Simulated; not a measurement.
Crystal: MnCoGe.

```
Ge Co Mn
1.0
     4.09114    0.00000    0.00000
    -2.04557    3.54303    0.00000
     0.00000    0.00000    5.14388
Ge Co Mn
2 2 2
Cartesian
  0.0000 2.3620 1.2860
  2.0456 1.1810 3.8579
  2.0456 1.1810 1.2860
  0.0000 2.3620 3.8579
  0.0000 0.0000 2.5719
  0.0000 0.0000 0.0000
```

The cell is a database's computed one.

Base run:

- Program: an electronic-structure code
- Functional: PBEsol
- Potentials or basis: built-in PAW
- Cutoff: 420 eV (not typed: the program's choice for these potentials)
- k mesh: 6 × 6 × 5
- Occupations: fermi-dirac, width 0.05 eV
- Spin: collinear spin, ferromagnetic start
- Starting moments: [0.0, 0.0, 3.0, 3.0, 6.0, 6.0] μB
- Fixed moment: 18 μB

Its results: pressure 58.9 GPa; site moments Ge +0.48; Co +2.73; Mn +4.41 μB.

Task: The run is repeated on the same cell with these changes: fixed moment from 18 μB to 15 μB; moments at the start from [0.0, 0.0, 3.0, 3.0, 6.0, 6.0] to [0.0, 0.0, 2.5, 2.5, 5.0, 5.0]. What comes out?

Result: Pressure 34.4 GPa; site moments Ge +0.30; Co +2.32; Mn +4.04 μB.

Caveats: the pressure on the cell as given is tens of GPa; the total moment is fixed, so each spin has its own Fermi level; the PAW data sets come from PBE, with cores solved anew for the run's functional, which leaves a small shift of forces and pressure; the thresholds are loose for stress.

Cost: of two timed runs behind this (PBEsol single point; inputs of 6 atoms), the shorter needed 10 s of wall time and the longer 11 s, on 2 threads of Arm Neoverse V1. Launch command: `dft run input.yaml --threads 2 --pin off --max-ram 5632MiB --backend cpu --events-out ev --progress --plain --runs-dir out`. The hosts were shared with other jobs. The program was a development build.
